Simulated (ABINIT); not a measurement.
Here is an ABINIT 10.8.3 (patched build) calculation.

The input run.abi:

```
# Pseudopotentials
pp_dirpath "./"
pseudos "Au.GGA_PBE-JTH.xml, Ti.GGA_PBE-JTH.xml"

# Structure
acell 3*1.0
rprim
     5.6436215806     0.0000000000     0.0000000000
    -2.8218107903     4.8875196581     0.0000000000
     0.0000000000     0.0000000000     8.6058467866
ntypat 2
znucl 79 22
natom 2
typat 1 2
xcart
    -0.0000000001     1.7242426807     2.2770090000
     0.0000000000     0.0000000000     0.0000000000 Angstrom
chkprim 0
chksymtnons 0
tolsym 1.0e-6

# Plane-wave basis
ecut 20.0
pawecutdg 40.0
pawxcdev 0

# k points
kptopt 1
ngkpt 10 10 6
nshiftk 1
shiftk 0.0 0.0 0.0

# Exchange and correlation
ixc 11

# Bands and occupations
nband 16
occopt 3
tsmear 0.00183747

# SCF cycle
nstep 100
tolvrs 1.0e-9

# Output
iomode 3
prtwf 0
prtden 0
prteig 0
prtebands 0
enunit 1

# Relaxation
ionmov 2
ntime 60
tolmxf 0.0002
optcell 2
dilatmx 1.08
ecutsm 0.5
```

Potentials or basis: JTH PAW PBE v2.0.

Run with:

```sh
$ abinit run.abi > log 2>&1
```

**Question.** Predict the space group after relaxing (to 0.05 Å).

**Answer.** P-6m2 (No. 187).

**Question.** Estimate the relaxed volume.

**Answer.** 17.46 Å³/atom.

Final structure:
```cif
data_structure
_symmetry_space_group_name_H-M 'P 1'
_symmetry_Int_Tables_number 1
_cell_length_a 2.9803
_cell_length_b 2.9803
_cell_length_c 4.5391
_cell_angle_alpha 90.000
_cell_angle_beta 90.000
_cell_angle_gamma 120.000
_cell_volume 34.92
loop_
_atom_site_label
_atom_site_type_symbol
_atom_site_fract_x
_atom_site_fract_y
_atom_site_fract_z
_atom_site_occupancy
Au1 Au 0.33333 0.66667 0.50000 1
Ti1 Ti 0.00000 0.00000 0.00000 1
```

Spin-orbit coupling is left out, which matters for the levels of Au.

Time and hardware: the PBE cell relaxation behind this (2 atoms in its input) took 2.8 min on one thread of Arm Neoverse V1. The host was shared with other jobs, which can slow a run.
